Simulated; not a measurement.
Al: the effect of target pressure

Al:

```
Al
1.0
     0.00000    2.02481    2.02481
     2.02481    0.00000    2.02481
     2.02481    2.02481    0.00000
Al
1
Direct
  0.00000 0.00000 0.00000
```

Alike in all runs:

| Item | Value |
| --- | --- |
| Program | unnamed code |
| Task | relaxation of cell and atoms |
| Functional | PBEsol |
| Potentials or basis | all-electron LAPW, scalar-relativistic |
| Basis error allowed | 0.001 eV/atom |
| k mesh | 11 × 11 × 11 |
| Occupations | fermi-dirac, width 0.05 eV |
| Spin | no spin polarisation |

Each run relaxes the cell or the atoms first.

Task: One run gave: relaxed volume 14.69 Å³/atom. Which target pressure did it use?
A. 10 GPa
B. 5 GPa
C. 20 GPa
D. 30 GPa
E. 0 GPa

Result: A.

| target pressure | relaxed volume (Å³/atom) |
| --- | --- |
| 0 GPa | 16.21 |
| 5 GPa | 15.36 |
| 10 GPa | 14.69 |
| 20 GPa | 13.69 |
| 30 GPa | 12.95 |

Caveats: the volume moved by over 15 % (some runs).

Runs at the PBE level aren't shown here.

Run times: 5 timed runs behind this (PBEsol cell relaxation) took 3.3 to 4.9 s of wall time each (median 4 s), on one thread of Intel Xeon Platinum 8488C (Sapphire Rapids). The hosts were shared, and the program was a development build.
